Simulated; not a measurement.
NaHF2: what symmetry allows forces and stress to be

```
Na H F
1.0
     1.62531    0.93837    4.64040
    -1.62531    0.93837    4.64040
     0.00000   -1.87675    4.64040
Na H F
1 1 2
Direct
  0.00000 0.00000 0.00000
  0.50000 0.50000 0.50000
  0.41305 0.41305 0.41305
  0.58695 0.58695 0.58695
```

Method: DFT PBE, scalar-relativistic, plane waves, PAW.

Cutoff 420 eV; k points 9×9×9 on the computed 4-atom cell (Γ-centred); Gaussian smearing, width 0.02 eV; no spin polarisation.

This distorted cell has space group R-3m, with 12 operations.

Without a calculation: in which directions can each atom feel a force?

A force must be left unchanged by every operation that keeps its atom in place, so it lies in the space that those operations leave fixed. Atoms that the group maps onto each other feel forces of one size.
```json
{"atom": "Na1", "site symmetry": "-3m", "operations at the site": "12", "equivalent to atom": "1", "allowed force (Cartesian)": "none"}
{"atom": "H2", "site symmetry": "-3m", "operations at the site": "12", "equivalent to atom": "2", "allowed force (Cartesian)": "none"}
{"atom": "F3", "site symmetry": "3m", "operations at the site": "6", "equivalent to atom": "3", "allowed force (Cartesian)": "along (0.00, 0.00, 1.00)"}
{"atom": "F4", "site symmetry": "3m", "operations at the site": "6", "equivalent to atom": "3", "allowed force (Cartesian)": "along (0.00, 0.00, 1.00)"}
```

That leaves 1 independent force component of 12. A relaxation in this cell that keeps the symmetry moves the atoms in these directions alone.

And the stress tensor?

It must be invariant under the point group, which leaves 2 independent components: yz, xz, xy vanish; xx = yy.

Do the computed values obey this?

Yes. Forces (eV/Å):
```
Na1  0.000  0.000  0.000
H2   0.000  0.000  0.000
F3   0.000  0.000  2.022
F4   0.000  0.000 -2.022
```

Stress (GPa, compression positive, xx yy zz yz xz xy): 8.92 8.92 -6.82 0.00 0.00 0.00. The program imposes the same operations on density, forces and stress, so this confirms the analysis and is no independent test of the calculation.

Time and hardware: the PBE single point behind this (4 atoms in its input) took 6.5 s of wall time on one thread (processor not recorded). The command was `dft run input.yaml --threads 1 --pin off --max-ram 1331MiB --backend cpu --events-out ev --progress --plain --runs-dir out`. The program was a development build.
